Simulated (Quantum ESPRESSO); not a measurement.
Crystal: TaF3.

```xyz
4
Lattice="3.9012 0.0000 0.0000 0.0000 3.9012 0.0000 0.0000 0.0000 3.9012" Properties=species:S:1:pos:R:3 pbc="T T T"
Ta    0.0000    0.0000    0.0000
F     0.0000    0.0000    1.9506
F     0.0000    1.9506    0.0000
F     1.9506    0.0000    0.0000
```

Base run:

| Item | Value |
| --- | --- |
| Program | Quantum ESPRESSO 7.5 |
| Functional | PBE |
| Potentials or basis | PseudoDojo 0.4.1 SR PBE standard |
| Cutoff | 1143 eV |
| Density cutoff | 4572 eV |
| k mesh | 7 × 7 × 7 |
| Occupations | fermi-dirac, width 0.05 eV |
| Spin | no spin polarisation |

Its results: band gap on the k mesh none (metal or under the smearing width); pressure 24.7 GPa.

Problem. The run is repeated on the same cell with these changes: potentials or basis from PseudoDojo 0.4.1 SR PBE standard to PseudoDojo 0.4 FR PBE standard; spin from no spin polarisation to spin-orbit coupling, no magnetisation. What comes out?

Solution. Band gap on the k mesh none (metal or under the smearing width); pressure 25.2 GPa.

Not every run made on this cell is shown here.

Wall time of the runs with 4 atoms in the input: PBE band structure, 2.3 min; PBE band structure with spin-orbit coupling, 12 min. They ran on one thread of Arm Neoverse V2. Each time covers all that its run computed. The hosts were shared, so the times are rough.
